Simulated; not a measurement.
# Relaxing Sc2In

Method: DFT PBE, scalar-relativistic, plane waves, PAW. Cutoff 420 eV, Γ-centred k mesh, Gaussian smearing, no spin polarisation in the final step.

A relaxed cell is given with its space group left out.

```
CELL_PARAMETERS angstrom
5.05903 0.00000 0.00000
-2.52951 4.38125 0.00000
0.00000 0.00000 6.29384
ATOMIC_POSITIONS crystal
Sc 0.00000 0.00000 0.00000
Sc 0.00000 0.00000 0.50000
Sc 0.33333 0.66667 0.75000
Sc 0.66667 0.33333 0.25000
In 0.33333 0.66667 0.25000
In 0.66667 0.33333 0.75000
```

Energies over the elements count from the elements' standard structures at the same level, with no empirical corrections.

(1) What space group does it have?

(2) What is its formation energy per atom?

(3) Is it a metal?

Answers

(1) P6_3/mmc (No. 194). Conventional cell: a = 5.059 Å, c = 6.294 Å. Around Sc on Wyckoff site a (2 atoms of the primitive cell) lie 8 Sc at 3.15–3.32 Å and 6 In at 3.32 Å; Sc on Wyckoff site d (2 atoms of the primitive cell) is coordinated by 3 In at 2.92 Å, 2 In at 3.15 Å and 6 Sc at 3.32 Å; In is coordinated by 3 Sc at 2.92 Å and 8 Sc at 3.15–3.32 Å.

(2) -0.38 eV/atom.

(3) Yes, bands cross the Fermi level on the 12×12×6 mesh.

The final run used a 12×12×6 mesh on its 6-atom cell and 0.10 eV smearing. For metals, differences of a few meV/atom aren't resolved.

Cost: 2 runs of about 2.4 core-minutes in all, on Intel Xeon Platinum 8259CL (Skylake/Cascade Lake) (shared hosts).